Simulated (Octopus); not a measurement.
A run of Octopus 16.4 is set up as follows.

File inp:

```
CalculationMode = gs
UnitsOutput = eV_Angstrom
PeriodicDimensions = 3
ExperimentalFeatures = yes
PseudopotentialSet = pseudodojo_pbe
%LatticeParameters
 1*angstrom | 1*angstrom | 1*angstrom
%
%LatticeVectors
 3.067 | 0 | 0
 0 | 3.067 | 0
 0 | 0 | 3.067
%
%ReducedCoordinates
 "Ru" | 0 | 0 | 0
 "Ti" | 0.5 | 0.5 | 0.5
%
%Spacing
 0.11796154*angstrom | 0.11796154*angstrom | 0.11796154*angstrom
%
DerivativesOrder = 8
%KPointsGrid
 9 | 9 | 9
%
KPointsUseSymmetries = yes
XCFunctional = gga_x_pbe + gga_c_pbe
SmearingFunction = fermi_dirac
Smearing = 0.05*eV
ExtraStates = 10
Eigensolver = chebyshev_filter
ConvRelDens = 3e-7
MaximumIter = 120
```

Potentials or basis: pseudodojo_pbe (PseudoDojo 0.5, PBE).

The run is started by

```sh
$ OMP_NUM_THREADS=1 octopus > out.log
```

**Question.** Predict the band gap on the k mesh.

**Answer.** None (metal or under the smearing width).

Timing: the PBE single point behind this (2 atoms in its input) took 4 min of wall time on one thread of Arm Neoverse V1. The host was shared with other jobs.
